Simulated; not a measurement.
Crystal: BaO2.

```
Ba O
1.0
    -1.90080    1.90080    3.38930
     1.90080   -1.90080    3.38930
     1.90080    1.90080   -3.38930
Ba O
1 2
Direct
  0.00000 0.00000 0.00000
  0.60930 0.60930 0.00000
  0.39070 0.39070 0.00000
```

A run of the program on this cell left the log below. Logs are shortened: lines on timing, memory, paths and dates and some standing lists are left out, and cuts for length are marked.

```text
Warning: output.stress: scf.convergence.dr2_threshold = 1e-7 eV (the SCF's general default) is looser than the 3e-10 eV advised for a printed stress (1e-10 eV for each atom of the cell: 3). What an SCF threshold leaves in a stress goes as its square root, and in the free energy as the threshold itself, and one threshold admits the most on a small cell: of the crystals measured, under no hybrid functional and no lock of the moments, on runs that ended without the residual-converged pass, on stresses that held no estimate of that error, the worst erred by over 100 MPa in a component at 1e-7 eV an atom and by under 5 at 1e-10. Set scf.convergence.dr2_threshold to 3e-10 eV or tighter. The threshold is an SCF's pass mark: one that does not reach it within its budget of iterations ends unconverged, or closes short of it on a stop that the run arms, and scf.convergence.dr2_threshold's page says what that costs each kind of run
Warning: output.stress: scf.exx.energy_threshold = 1e-6 eV is looser than the 3e-8 eV advised for a stress under a hybrid functional (1e-8 eV for each atom of the cell: 3). Every SCF of the exchange loop can meet its threshold on dr2 while the loop round them stops early: no threshold on dr2 bounds what that leaves in the stress. Set scf.exx.energy_threshold to 3e-8 eV or tighter. The threshold is the loop's pass mark: a loop that does not reach it within its budget of cycles ends unconverged, and scf.exx.energy_threshold's page has the law
Warning: RAYON_NUM_THREADS=2 ignored (pool sized by the plan → 2); use --threads N
scf.n_extra_bands = 7 over 11 filled bands (N_el = 22.0): the run solves 18 bands
Engine: dft, aarch64-unknown-linux-gnu
Pseudopotentials: kind: paw
Pseudopotential: Ba, paw, valence charge 10, recommended cutoff 420 eV (normal), Ba.paw
Pseudopotential: O, paw, valence charge 6, recommended cutoff 420 eV (normal), O.paw
Functional definition: PBE0
  parameter a = 0.25
  parameter kappa = 0.804
  parameter beta = 0.06672455060314922
  exchange = (1 - a)*pbe_x(kappa = kappa, mu = beta*pi^2/3) + a*exact_x
  correlation = pbe_c(beta = beta)
Crystal: 3 atoms, lattice volume = 48.983 Å³
Basis set: ecut = 420 eV, 959 PW (Γ), exchange–correlation on 60×60×60 points (8 copies of the dense FFT grid, shifted against one another)
Bands: 18, of which v1, the nominal top of the filled ones, is band 11 counted from 1 (10 counted from 0)
Symmetry: 16 space group operations
Space group: I4/mmm (ITA 139), of the structure as read, at distance tolerance 3.7e-5 Å
k-points: 30 of 216
Non-local potential: Ba, projectors of the file, l = 0: 3, l = 1: 2, l = 2: 2, l = 3: 2
Non-local potential: O, projectors of the file, l = 0: 2, l = 1: 2, l = 2: 1
[... 45 lines left out ...]
hybrid outer 3: dexx = +3.778e-10 eV, tail = 1.95e-10 eV, Δε = 7.99e-5 eV (about 1.12e-5 eV left of the loop's levels), ΔF = 2.16e-4 eV/Å (tail 1.60e-4)
hybrid SCF converged: 3 outer / 13 inner (+2 warm-up), last move |dexx| = 3.78e-10 eV, tail = 1.95e-10 eV
Stability not checked: this state was not tested for a lower state beside it, because the functional holds exact exchange (a hybrid, or Hartree-Fock), whose exchange loop this test does not read (fock_operator; see scf.lower_state_search)
Free energy (F): -7088.548650 eV
Frozen-core exchange: fock
Harris-Foulkes:  -7088.548650 eV  (|F-HF|=1.55e-11)
Internal energy: -7088.548650 eV  (E = F + TS)
E sigma→0 (E₀):  -7088.548650 eV
Fermi energy:    9.531703 eV
--- Per-component energies (eV) ---
  E_band       = -71.064387
  E_kinetic    = 520.769075
  E_local      = -955.725977  (includes V_loc(G=0)·N_el)
  E_nonlocal   = 151.044502
  E_hartree    = 345.752634
  E_xc         = -245.037503
  E_vxc        = -252.163166  (∫ρ·V_xc dr)
  E_exx        = -66.479594  (= α·E_x^exact, valence–valence)
  E_paw        = -5550.020117  (= ΣΔE_a)
  E_vpaw       = -93.539760  (= ΣTr[D̂ρ^β])
  E_aug_tail   = 0.004768  (compensation charges beyond the density's cutoff)
  E_ewald      = -1288.653188
  E_core_change = -0.203248  (= ΣΔE_core)
  E_smearing   = -0.000000  (= −TS)
  E_closure    = -0.000000  (closes the sum)
  Σ components = -7088.548650   (vs F -7088.548650, Δ=0.00e0)
--- Forces (eV/Å), atoms counted from 1 ---
  atom   1  Ba    -0.00000000     0.00000000     0.00000000
  atom   2  O      0.00000000    -0.00000000    -0.67464983
  atom   3  O     -0.00000000    -0.00000000     0.67464983
  max |Σ_I F_I| component: 2.22e-16 eV/Å
--- Stress (GPa, compression-positive) ---
        0.630418       0.000000       0.000000
        0.000000       0.630418       0.000000
        0.000000       0.000000      -1.055679
  P = ⅓ Tr σ = 0.0684 GPa (0.684 kbar)
--- Band table (eV; the first three rows and the last of 30) ---
  k-point 0: bands = ["-20.3101", "-14.9433", "-8.4003", "-3.9005", "-3.9005", "-3.8825", "1.0670", "3.4681", "3.4681", "5.9873", "5.9873", "13.0179", "14.3793", "15.7959", "17.1604", "17.2524", "17.5592", "17.7764"]
  k-point 1: bands = ["-20.1802", "-15.1057", "-8.4857", "-4.1728", "-3.8714", "-3.7498", "1.2018", "2.5456", "3.5442", "5.6763", "6.5076", "14.2455", "15.5439", "15.6875", "16.5591", "16.9636", "17.3581", "18.2920"]
  k-point 2: bands = ["-19.9424", "-15.2696", "-8.6870", "-4.6750", "-4.5873", "-3.7027", "1.5288", "2.9097", "3.7698", "5.1189", "7.0261", "15.4906", "16.1805", "16.5414", "16.8700", "17.2180", "17.8370", "19.0010"]
  k-point 29: bands = ["-20.0673", "-15.1112", "-9.5444", "-4.2209", "-4.2209", "-3.1880", "2.1316", "3.5211", "3.5211", "7.2038", "7.2038", "11.7724", "14.7429", "15.7707", "17.9423", "18.1638", "18.6188", "18.6188"]
```

Task: Write the input and the command behind it.

Result: Projected density of states with PBE0, no spin polarisation. The files as run (others can give the same):

input.yaml
```yaml
crystal:
  lattice:
    - [-1.9008, 1.9008, 3.3893]
    - [1.9008, -1.9008, 3.3893]
    - [1.9008, 1.9008, -3.3893]
  atoms:
    - { symbol: Ba, position: [0.0, 0.0, 0.0] }
    - { symbol: O, position: [0.6093, 0.6093, 0.0] }
    - { symbol: O, position: [0.3907, 0.3907, 0.0] }
hamiltonian:
  xc: pbe0
  pseudopotentials: { kind: paw }
kpoints:
  mp_grid: { grid: [6, 6, 6] }
scf:
  occupations: { method: fermi_dirac, width: 0.05 }
  n_extra_bands: 7
output:
  forces: true
  stress: true
  eigenvalues: true
  dos: { projected: true, de: 0.05 }
```

Potentials or basis: built-in PAW.
Launch:
```sh
$ dft run input.yaml --threads 2 --pin off --max-ram 5632MiB --backend cpu --events-out ev --progress --plain --runs-dir out
```

Caveat: the pressure holds a Pulay correction of +0.4 GPa for the finite cutoff; spin-orbit coupling is left out, which moves the levels of the heavy elements; the PAW data sets come from PBE, with cores solved anew for the run's functional, which leaves a small shift of forces and pressure; the thresholds are loose for stress.

Cost: the run behind this (3 atoms in its input) needed 32 s of wall time on 2 threads of Arm Neoverse V2, with a peak memory of 1.6 GiB. The host was shared with other jobs. The program was a development build.
